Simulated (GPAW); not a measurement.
# Fe (Im-3m) in GPAW: further runs

The runs below take Fe through equation of state, band structure, with r4SCAN, r2SCAN.

All numbers are computed with GPAW 26.7.0; they aren't measurements. Logs are shortened: lines on timing, memory, paths and dates and some standing lists are left out, and cuts for length are marked. The log counts tension as positive stress, the text compression.

## (1) Starting point

The structure is cubic, space group Im-3m (No. 229). Conventional cell: a = 2.886 Å, b = 2.886 Å, c = 2.886 Å, α = 90.00°, β = 90.00°, γ = 90.00°. Fe (site symmetry m-3m) has 8 Fe at 2.50 Å as nearest neighbours.

## (2) Equation of state, r4SCAN, collinear spin, ferromagnetic start

Contents of run.py:

```python
from ase.eos import EquationOfState
from ase.io import Trajectory, read
from ase.units import GPa
from gpaw import GPAW, PW

atoms = read('Fe.cif')
atoms.set_initial_magnetic_moments([3.0])

traj = Trajectory('eos.traj', 'w')
volumes, energies = [], []
for x in [0.94, 0.96, 0.98, 1.0, 1.02, 1.04, 1.06]:
    a = atoms.copy()
    a.set_cell(atoms.cell * x**(1 / 3), scale_atoms=True)
    calc = GPAW(mode=PW(600),
                xc='MGGA_X_R4SCAN+MGGA_C_R2SCAN',
                kpts={'size': (10, 10, 10), 'gamma': True},
                occupations={'name': 'fermi-dirac', 'width': 0.05},
                nbands=12,
                convergence={'density': 1e-05, 'energy': 1e-05},
                maxiter=150,
                txt=f'eos-{x:.2f}.txt')
    a.calc = calc
    energies.append(a.get_potential_energy(force_consistent=True))
    volumes.append(a.get_volume())
    p = -a.get_stress()[:3].mean() / GPa
    calc.write(f'eos-{x:.2f}.gpw')
    traj.write(a)
    print(f'{x:.2f} {volumes[-1]:10.4f} A^3 {energies[-1]:14.6f} eV {p:9.3f} GPa', flush=True)

v0, e0, B = EquationOfState(volumes, energies, eos='birchmurnaghan').fit()
print(f'V0 = {v0:.4f} A^3, E0 = {e0:.6f} eV, B0 = {B / GPa:.2f} GPa')
```

Contents of Fe.cif:

```cif
data_Fe
_cell_length_a 2.49934932
_cell_length_b 2.49934932
_cell_length_c 2.49934932
_cell_angle_alpha 109.47122063
_cell_angle_beta 109.47122063
_cell_angle_gamma 109.47122063
_space_group_name_H-M_alt 'P1'
_space_group_name_Hall 'P 1'
_space_group_IT_number 1
loop_
_space_group_symop_operation_xyz
'x,y,z'
loop_
_atom_site_label
_atom_site_type_symbol
_atom_site_symmetry_multiplicity
_atom_site_Wyckoff_symbol
_atom_site_fract_x
_atom_site_fract_y
_atom_site_fract_z
_atom_site_occupancy
Fe1 Fe 1 a 0.0000000000 0.0000000000 0.0000000000 1
```

Potentials or basis: GPAW PAW data sets (gpaw-data 1.2.1), pw.

Command:

```console
$ OMP_NUM_THREADS=1 python run.py
```

The log of the run:

```text
__  _  _
 | _ |_)|_||  |
 |__||  | ||/\| - 26.7.0

Input parameters:
  mode=PW(ecut=600.0),
  convergence={'density': 1e-05, 'energy': 1e-05},
  kpts=MonkhorstPack(size=(10, 10, 10), gamma=True),
  maxiter=150,
  nbands=12,
  occupations=Occupations(name='fermi-dirac', width=0.05),
  xc=XC(name='MGGA_X_R4SCAN+MGGA_C_R2SCAN')

Diagonalizing LCAO Hamiltonian
Converting LCAO to pw mode

       Fe

Atoms  # Å, Bohr magnetons
|   | symbol |        x |        y |        z |    initial magnetic moments |
|---|--------|----------|----------|----------|-----------------------------|
| 0 |     Fe | 0.000000 | 0.000000 | 0.000000 | ( 0.0000,  0.0000,  3.0000) |

Unit cell  # Å
| periodic |         x |         y |        z |  lengths |     angles |
|----------|-----------|-----------|----------|----------|------------|
|      yes |  2.465570 |  0.000000 | 0.000000 | 2.465570 | 109.471221 |
|      yes | -0.821857 |  2.324562 | 0.000000 | 2.465570 | 109.471221 |
|      yes | -0.821857 | -1.162281 | 2.013130 | 2.465570 | 109.471221 |

Number of symmetries: 48
Symmetry operations  # r_c * U_cc + t_c -> r_c
|    | kind |            matrix            |
|----|------|------------------------------|
|  0 |  σ   |  1, 1, 1,  0, 0,-1,  0,-1, 0 |
|  1 |  C4  |  1, 1, 1,  0, 0,-1, -1, 0, 0 |
|  2 |  C2  |  1, 1, 1,  0,-1, 0,  0, 0,-1 |
|  3 |  S6  |  1, 1, 1,  0,-1, 0, -1, 0, 0 |
|  4 |  S6  |  1, 1, 1, -1, 0, 0,  0, 0,-1 |
|  5 |  C4  |  1, 1, 1, -1, 0, 0,  0,-1, 0 |
|  6 |  E   |  1, 0, 0,  0, 1, 0,  0, 0, 1 |
|  7 |  σ   |  1, 0, 0,  0, 1, 0, -1,-1,-1 |
|  8 |  σ   |  1, 0, 0,  0, 0, 1,  0, 1, 0 |
|  9 |  C3  |  1, 0, 0,  0, 0, 1, -1,-1,-1 |
| 10 |  C3  |  1, 0, 0, -1,-1,-1,  0, 1, 0 |
| 11 |  σ   |  1, 0, 0, -1,-1,-1,  0, 0, 1 |
| 12 |  σ   |  0, 1, 0,  1, 0, 0,  0, 0, 1 |
| 13 |  C2  |  0, 1, 0,  1, 0, 0, -1,-1,-1 |
| 14 |  C3  |  0, 1, 0,  0, 0, 1,  1, 0, 0 |
| 15 |  S4  |  0, 1, 0,  0, 0, 1, -1,-1,-1 |
| 16 |  S4  |  0, 1, 0, -1,-1,-1,  1, 0, 0 |
| 17 |  C3  |  0, 1, 0, -1,-1,-1,  0, 0, 1 |
| 18 |  C3  |  0, 0, 1,  1, 0, 0,  0, 1, 0 |
| 19 |  S4  |  0, 0, 1,  1, 0, 0, -1,-1,-1 |
| 20 |  σ   |  0, 0, 1,  0, 1, 0,  1, 0, 0 |
| 21 |  C3  |  0, 0, 1,  0, 1, 0, -1,-1,-1 |
| 22 |  C2  |  0, 0, 1, -1,-1,-1,  1, 0, 0 |
| 23 |  S4  |  0, 0, 1, -1,-1,-1,  0, 1, 0 |
| 24 |  C4  |  0, 0,-1,  1, 1, 1,  0,-1, 0 |
| 25 |  σ   |  0, 0,-1,  1, 1, 1, -1, 0, 0 |
| 26 |  S6  |  0, 0,-1,  0,-1, 0,  1, 1, 1 |
| 27 |  C2  |  0, 0,-1,  0,-1, 0, -1, 0, 0 |
| 28 |  C4  |  0, 0,-1, -1, 0, 0,  1, 1, 1 |
| 29 |  S6  |  0, 0,-1, -1, 0, 0,  0,-1, 0 |
| 30 |  S6  |  0,-1, 0,  1, 1, 1,  0, 0,-1 |
| 31 |  C4  |  0,-1, 0,  1, 1, 1, -1, 0, 0 |
| 32 |  C4  |  0,-1, 0,  0, 0,-1,  1, 1, 1 |
| 33 |  S6  |  0,-1, 0,  0, 0,-1, -1, 0, 0 |
| 34 |  σ   |  0,-1, 0, -1, 0, 0,  1, 1, 1 |
| 35 |  C2  |  0,-1, 0, -1, 0, 0,  0, 0,-1 |
| 36 |  C2  | -1, 0, 0,  1, 1, 1,  0, 0,-1 |
| 37 |  S6  | -1, 0, 0,  1, 1, 1,  0,-1, 0 |
| 38 |  S6  | -1, 0, 0,  0, 0,-1,  1, 1, 1 |
| 39 |  C2  | -1, 0, 0,  0, 0,-1,  0,-1, 0 |
| 40 |  C2  | -1, 0, 0,  0,-1, 0,  1, 1, 1 |
| 41 |  i   | -1, 0, 0,  0,-1, 0,  0, 0,-1 |
| 42 |  S4  | -1,-1,-1,  1, 0, 0,  0, 1, 0 |
| 43 |  C3  | -1,-1,-1,  1, 0, 0,  0, 0, 1 |
| 44 |  C3  | -1,-1,-1,  0, 1, 0,  1, 0, 0 |
| 45 |  σ   | -1,-1,-1,  0, 1, 0,  0, 0, 1 |
| 46 |  S4  | -1,-1,-1,  0, 0, 1,  1, 0, 0 |
| 47 |  C2  | -1,-1,-1,  0, 0, 1,  0, 1, 0 |

BZ-sampling:
  Number of BZ points: 1000
  Number of IBZ points: 47

  Monkhorst-Pack size: [10, 10, 10]
  Monkhorst-Pack shift: [0.05, 0.05, 0.05]

K-points  # in reciprocal-cell coordinates
|     |                                coordinates |     weight |
|-----|--------------------------------------------|------------|
|   0 | (  0.00000000,   0.00000000,   0.00000000) | 0.00100000 |
|   1 | (  0.10000000,   0.00000000,   0.00000000) | 0.01200000 |
|   2 | (  0.10000000,   0.10000000,  -0.10000000) | 0.00600000 |
|   3 | (  0.20000000,   0.00000000,  -0.10000000) | 0.02400000 |
|   4 | (  0.20000000,   0.00000000,   0.00000000) | 0.01200000 |
|   5 | (  0.20000000,   0.10000000,  -0.10000000) | 0.02400000 |
|   6 | (  0.20000000,   0.20000000,  -0.20000000) | 0.00600000 |
|   7 | (  0.30000000,  -0.10000000,  -0.10000000) | 0.00800000 |
|   8 | (  0.30000000,   0.00000000,  -0.10000000) | 0.04800000 |
|   9 | (  0.30000000,   0.00000000,   0.00000000) | 0.01200000 |
| ... |                                            |            |
|  46 | (  0.50000000,   0.50000000,   0.50000000) | 0.00100000 |

Plane wave coefficients: 397
Cutoff: 600.0 eV

Spin-components: 2 (collinear spins)
Bands:           12
Projectors:      6
Spin-degeneracy: 1
Datatype:        complex128

Parallelization:
  kpt:    1
  domain: 1
  band:   1

Density:
  Valence electrons: 8.0
  Components: 2
  Grid points: [14 14 14]
  Charge: 0.0  # |e|

Potential:
  Grid points: [14 14 14]

species:
  Fe:
    name:    Iron
    Z:       26.0
    valence: 8
    core:    18
    charge:  0.0  # [|e|]
    compensation charges:
      type: gauss
      rc: 0.33  # [Å]
      lmax: 2
    cutoffs:
      filter: 2.06  # [Å]
      core: 2.67  # [Å]
    projectors
    | kind |    occ | energy [eV] | rcut [Å] |
    |------|--------|-------------|----------|
    |   4s |  2.000 |      -5.291 |    1.164 |
    |   4p |  0.000 |      -1.326 |    1.058 |
    |   3d |  6.000 |      -7.505 |    1.058 |
    |    s |        |      21.920 |    1.164 |
    |    p |        |      25.885 |    1.058 |
    |    d |        |      19.706 |    1.058 |

    Using partial waves for Fe as LCAO basis

Reference energy: -34619.454600  # eV

eigensolver:
  PPCG
  Converge bands: occupied
  niter=2

density mixing:
  MSR1-Mixer
  Pratt-step length: 0.05
  Maximum mixing coefficient: 0.75
  Old densities: 10
  SVD Regularization: 0.005
  Good broyden scale: 1.0
  Trust region scale: 1.0
  Backstep threshold: 4.0
  History deletion threshold: 6.0
  Fourier metric: weight=20.0, sigma=0.015

occupation numbers:
  Fermi-Dirac:
    width: 0.0500  # eV

poisson solver:
  ecut: 4800.0  # eV

xc functional:
  name: MGGA_X_R4SCAN+MGGA_C_R2SCAN with 2 nearest neighbor stencil

convergence criteria:
- Maximum integral of absolute [dens]ity change: 1e-05 electrons / valence electron
- Maximum [total energy] change in last 3 cyles: 1e-05 eV / valence electron
- Maximum integral of absolute [eigenst]ate change: 4e-08 eV^2 / valence electron
maximum number of iterations: 150

SCF iterations
|iter     | |      energy | eigst |  dens |  magmom |
|---------|-|-------------|-------|-------|---------|
|iter:   1| |  -15.034239 | +0.11 |       |  +3.0053|
|iter:   2| |  -15.526026 | -0.96 | -1.08 |  +2.9953|
|iter:   3| |  -15.684384 | -1.98 | -1.07 |  +2.9087|
|iter:   4| |  -15.742039 | -2.01 | -1.20 |  +2.8024|
|iter:   5| |  -15.757346 | -2.74 | -1.40 |  +2.7655|
|iter:   6| |  -15.785121 | -2.15 | -1.51 |  +2.6788|
|iter:   7| |  -15.795612 | -2.40 | -1.89 |  +2.6233|
|iter:   8| |  -15.796469 | -3.42 | -2.12 |  +2.6332|
|iter:   9| |  -15.797342 | -3.36 | -2.20 |  +2.6477|
|iter:  10| |  -15.797560 | -3.90 | -2.58 |  +2.6729|
|iter:  11| |  -15.797552 | -4.77 | -2.88 |  +2.6625|
|iter:  12| |  -15.797565c| -5.30 | -3.22 |  +2.6648|
|iter:  13| |  -15.797567c| -6.14 | -3.87 |  +2.6652|
|iter:  14| |  -15.797567c| -5.86 | -4.13 |  +2.6653|
|iter:  15| |  -15.797567c| -7.50c| -4.52 |  +2.6653|
|iter:  16| |  -15.797567c| -7.52c| -4.86 |  +2.6653|
|iter:  17| |  -15.797567c| -8.62c| -5.42c|  +2.6653|

Converged in 17 steps
Energy contributions relative to reference atoms: (reference = -34619.454600)

Energy contributions:
  Kinetic:          14.471509
  Coulomb:         -11.885156
  Zero:              0.025193
  External:          0.000000
  Xc:              -18.406028
  Entropy:          -0.006170
  Spinorbit:         0.000000
  ----------------------------
  Free energy:     -15.800652
  Extrapolated:    -15.797567

dipole moment: (-2.006716, -2.837925, -4.915431)  # |e|*Ang

Total magnetic moment: (0.000000, 0.000000, 2.665305)

Local magnetic moments
|        x |        y |        z |
|----------|----------|----------|
| 0.000000 | 0.000000 | 2.782234 |  # Fe   0

Fermi level: 9.824
Eigenvalues  # (at kpt = [0.000, 0.000, 0.000])
| band index |      eig [eV] | occ [0-1] |      eig [eV] | occ [0-1] |
|------------|---------------|-----------|---------------|-----------|
|          0 |         1.083 |     1.000 |         0.672 |     1.000 |
|          1 |         6.772 |     1.000 |        10.151 |     0.001 |
|          2 |         6.772 |     1.000 |        10.153 |     0.001 |
|          3 |         6.773 |     1.000 |        10.157 |     0.001 |
|          4 |         8.035 |     1.000 |        12.481 |     0.000 |
|          5 |         8.036 |     1.000 |        12.485 |     0.000 |
|          6 |        35.120 |     0.000 |        35.135 |     0.000 |
|          7 |        35.126 |     0.000 |        35.136 |     0.000 |
|          8 |        35.127 |     0.000 |        35.136 |     0.000 |
|          9 |        35.573 |     0.000 |        36.816 |     0.000 |
|         10 |        35.573 |     0.000 |        36.830 |     0.000 |
|         11 |        35.573 |     0.000 |        36.836 |     0.000 |

No gap
No difference between direct/indirect transitions

Stress tensor  # eV/Ang^3
|         x |         y |         z |
|-----------|-----------|-----------|
| -0.032034 |  0.000000 |  0.000000 |
|  0.000000 | -0.032034 |  0.000000 |
|  0.000000 |  0.000000 | -0.032034 |

# Writing to eos-0.96.gpw (mode='')
```

Run time: 5.3 min. Hardware: 1 thread of Arm Neoverse V1, shared host; peak memory 0.55 GiB.

What came out:

```
Equilibrium volume : 11.86 Å³/atom (rough: see the caveat)
Bulk modulus       : 170 GPa (rough)
```

Energy against volume, from the lowest point:
```tsv
volume (Å³/atom)	energy (meV/atom)
11.298	16.48
11.538	4.88
11.778	0.00
12.019	1.05
12.259	6.48
12.499	14.87
12.740	26.78
```

Caveat: the fit is doubtful: noisy points or a state that changes with volume; the PAW data sets were made with another functional, which shifts forces and pressure a little.

## (3) Band structure, r2SCAN, collinear spin, ferromagnetic start

Contents of run.py:

```python
import spglib
from ase import Atoms
from ase.dft.bandgap import bandgap
from ase.io import read, write
from ase.units import GPa
from gpaw import GPAW, PW

atoms = read('Fe.cif')
cell, positions, numbers = spglib.find_primitive(
    (atoms.cell[:], atoms.get_scaled_positions(), atoms.numbers), symprec=1e-4)
atoms = Atoms(numbers, cell=cell, scaled_positions=positions, pbc=True)
atoms.set_initial_magnetic_moments([3.0])

calc = GPAW(mode=PW(600),
            xc='MGGA_X_R2SCAN+MGGA_C_R2SCAN',
            kpts={'size': (10, 10, 10), 'gamma': True},
            occupations={'name': 'fermi-dirac', 'width': 0.05},
            nbands=12,
            convergence={'density': 1e-05, 'energy': 1e-05},
            maxiter=150,
            txt='gpaw.txt')
atoms.calc = calc
energy = atoms.get_potential_energy()
forces = atoms.get_forces()
stress = atoms.get_stress()
calc.write('gs.gpw')
write('result.traj', atoms)
print(f'Energy: {energy:.6f} eV')
print('Forces (eV/A):')
print(forces.round(4))
print('Stress (GPa):', (stress / GPa).round(3))
print('Moments:', calc.get_magnetic_moments().round(3))
print('Fermi level:', round(calc.get_fermi_level(), 4), 'eV')
print(f'Gap: {bandgap(calc)[0]:.4f} eV, direct: {bandgap(calc, direct=True)[0]:.4f} eV')

path = atoms.cell.bandpath('GHNGPH,PN', npoints=100, eps=1e-4)
bs_calc = calc.fixed_density(kpts=path, symmetry='off', nbands=19,
                             convergence={'bands': 'CBM+6.0', 'eigenstates': 1e-6}, txt='bands.txt')
bs = bs_calc.band_structure()
bs.write('bs.json')
print(f'Gap on the path: {bandgap(bs_calc)[0]:.4f} eV')
```

Contents of Fe.cif:

```cif
data_Fe
_cell_length_a 2.88600000
_cell_length_b 2.88600000
_cell_length_c 2.88600000
_cell_angle_alpha 90.00000000
_cell_angle_beta 90.00000000
_cell_angle_gamma 90.00000000
_space_group_name_H-M_alt 'Im-3m'
_space_group_name_Hall '-I 4 2 3'
_space_group_IT_number 229
loop_
_space_group_symop_operation_xyz
'x,y,z'
'-x,-y,-z'
'-y,x,z'
'y,-x,-z'
'-x,-y,z'
'x,y,-z'
'y,-x,z'
'-y,x,-z'
'x,-y,-z'
'-x,y,z'
'-y,-x,-z'
'y,x,z'
'-x,y,-z'
'x,-y,z'
'y,x,-z'
'-y,-x,z'
'z,x,y'
'-z,-x,-y'
'z,-y,x'
'-z,y,-x'
'z,-x,-y'
'-z,x,y'
'z,y,-x'
'-z,-y,x'
'-z,x,-y'
'z,-x,y'
'-z,-y,-x'
'z,y,x'
'-z,-x,y'
'z,x,-y'
'-z,y,x'
'z,-y,-x'
'y,z,x'
'-y,-z,-x'
'x,z,-y'
'-x,-z,y'
'-y,z,-x'
'y,-z,x'
'-x,z,y'
'x,-z,-y'
'-y,-z,x'
'y,z,-x'
'-x,-z,-y'
'x,z,y'
'y,-z,-x'
'-y,z,x'
'x,-z,y'
'-x,z,-y'
'x+1/2,y+1/2,z+1/2'
'-x+1/2,-y+1/2,-z+1/2'
'-y+1/2,x+1/2,z+1/2'
'y+1/2,-x+1/2,-z+1/2'
'-x+1/2,-y+1/2,z+1/2'
'x+1/2,y+1/2,-z+1/2'
'y+1/2,-x+1/2,z+1/2'
'-y+1/2,x+1/2,-z+1/2'
'x+1/2,-y+1/2,-z+1/2'
'-x+1/2,y+1/2,z+1/2'
'-y+1/2,-x+1/2,-z+1/2'
'y+1/2,x+1/2,z+1/2'
'-x+1/2,y+1/2,-z+1/2'
'x+1/2,-y+1/2,z+1/2'
'y+1/2,x+1/2,-z+1/2'
'-y+1/2,-x+1/2,z+1/2'
'z+1/2,x+1/2,y+1/2'
'-z+1/2,-x+1/2,-y+1/2'
'z+1/2,-y+1/2,x+1/2'
'-z+1/2,y+1/2,-x+1/2'
'z+1/2,-x+1/2,-y+1/2'
'-z+1/2,x+1/2,y+1/2'
'z+1/2,y+1/2,-x+1/2'
'-z+1/2,-y+1/2,x+1/2'
'-z+1/2,x+1/2,-y+1/2'
'z+1/2,-x+1/2,y+1/2'
'-z+1/2,-y+1/2,-x+1/2'
'z+1/2,y+1/2,x+1/2'
'-z+1/2,-x+1/2,y+1/2'
'z+1/2,x+1/2,-y+1/2'
'-z+1/2,y+1/2,x+1/2'
'z+1/2,-y+1/2,-x+1/2'
'y+1/2,z+1/2,x+1/2'
'-y+1/2,-z+1/2,-x+1/2'
'x+1/2,z+1/2,-y+1/2'
'-x+1/2,-z+1/2,y+1/2'
'-y+1/2,z+1/2,-x+1/2'
'y+1/2,-z+1/2,x+1/2'
'-x+1/2,z+1/2,y+1/2'
'x+1/2,-z+1/2,-y+1/2'
'-y+1/2,-z+1/2,x+1/2'
'y+1/2,z+1/2,-x+1/2'
'-x+1/2,-z+1/2,-y+1/2'
'x+1/2,z+1/2,y+1/2'
'y+1/2,-z+1/2,-x+1/2'
'-y+1/2,z+1/2,x+1/2'
'x+1/2,-z+1/2,y+1/2'
'-x+1/2,z+1/2,-y+1/2'
loop_
_atom_site_label
_atom_site_type_symbol
_atom_site_symmetry_multiplicity
_atom_site_Wyckoff_symbol
_atom_site_fract_x
_atom_site_fract_y
_atom_site_fract_z
_atom_site_occupancy
Fe1 Fe 2 a 0.0000000000 0.0000000000 0.0000000000 1
```

Potentials or basis: GPAW PAW data sets (gpaw-data 1.2.1), pw.

Command:

```console
$ OMP_NUM_THREADS=1 python run.py
```

It took 72 s on 1 thread of Arm Neoverse V1, shared host; peak memory 0.25 GiB.

The run converged. Its results:

```yaml
Free_energy: -14.4357 eV
Pressure: -0.8 GPa
Band_gap_along_the_path: none (metal or under the smearing width)
Net_moment: 2.72 μB per cell
Site_moments: Fe +2.85 μB
```

Levels at the corners of the path, in eV from the Fermi level:
Spin up:
| point | band 2 | band 3 | band 4 | band 5 | band 6 |
| --- | --- | --- | --- | --- | --- |
| Γ | -3.16 | -3.16 | -3.16 | -1.98 | -1.98 |
| H | -5.33 | -0.93 | -0.93 | -0.93 | 9.57 |
| N | -4.13 | -1.95 | -1.83 | -0.68 | 0.37 |
| Γ | -3.16 | -3.16 | -3.16 | -1.98 | -1.98 |
| P | -3.89 | -3.89 | -1.80 | -1.80 | 8.16 |
| H | -5.33 | -0.93 | -0.93 | -0.93 | 9.57 |
| P | -3.89 | -3.89 | -1.80 | -1.80 | 8.16 |
| N | -4.13 | -1.95 | -1.83 | -0.68 | 0.37 |
Spin down:
| point | band 1 | band 2 | band 3 | band 4 | band 5 |
| --- | --- | --- | --- | --- | --- |
| Γ | -9.25 | 0.38 | 0.38 | 0.38 | 2.53 |
| H | -2.64 | -2.64 | 3.11 | 3.11 | 3.11 |
| N | -3.51 | -1.02 | -0.27 | 2.37 | 2.82 |
| Γ | -9.25 | 0.38 | 0.38 | 0.38 | 2.53 |
| P | -1.62 | -1.62 | -1.62 | 2.87 | 2.87 |
| H | -2.64 | -2.64 | 3.11 | 3.11 | 3.11 |
| P | -1.62 | -1.62 | -1.62 | 2.87 | 2.87 |
| N | -3.51 | -1.02 | -0.27 | 2.37 | 2.82 |

Caveat: the PAW data sets were made with another functional, which shifts forces and pressure a little.
